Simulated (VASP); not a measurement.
Runs of VASP 6.6.1 on Mg3Sb2. Symmetry: P-3m1, No. 164, trigonal system. The conventional cell has a = 4.582 Å, b = 4.582 Å, c = 7.244 Å, α = 90.00°, β = 90.00°, γ = 120.00°. Around Sb (site symmetry 3m) lie 7 Mg at 2.82 to 3.15 Å. Around Mg (site symmetry -3m) lie 6 Sb at 3.15 Å. Mg (site symmetry 3m) is surrounded by 4 Sb at 2.82 to 2.86 Å. 

| task | level | cell | cutoff (eV) | smearing | gap on the mesh (eV) | pressure (GPa) | relaxed volume (Å³/atom) |
| --- | --- | --- | --- | --- | --- | --- | --- |
| relaxation of cell and atoms | PW91 | relaxed | 600 | fermi-dirac 0.05 eV | (b) | 0.0 | 26.62 |
| relaxation of cell and atoms | AM05 | relaxed | 600 | fermi-dirac 0.05 eV | 0.17 | 0.0 | (a) |
| band structure | AM05 | as given | 520 | fermi-dirac 0.05 eV | 0.35 | - | - |
| single point | PBE | as given | 520 | gaussian 0.011 eV | 0.34 | 1.0 | - |

Alike in all rows: potentials or basis VASP PAW PBE potentials, release 64 (Sb, Mg); no spin polarisation; k mesh 7 × 7 × 4.

Problem. Fill in the values left out.

Solution. (a) 25.89; (b) 0.22.

Caveats: spin-orbit coupling is left out, which moves the levels of the heavy elements; the PAW data sets were made with another functional, which shifts forces and pressure a little (some runs); an odd mesh through Γ misses points on the zone boundary, where band edges often lie (some runs); the mesh misses the band edges, which the band path finds closer together (some runs).

A k mesh can miss the band edges, and the runs leave out spin-orbit coupling on Sb.

Wall time of the runs with 5 atoms in the input: PBE single point, 58 s; AM05 band structure, 2.8 min; PW91 cell relaxation, 5.8 min; AM05 cell relaxation, 7.1 min. They ran on one MPI rank of Intel Xeon Platinum 8375C (Ice Lake). Launch command: `mpirun -np 1 vasp_std > vasp.out`. The times give a sense of scale, and aren't a controlled comparison. The hosts were shared with other jobs, which can slow a run.
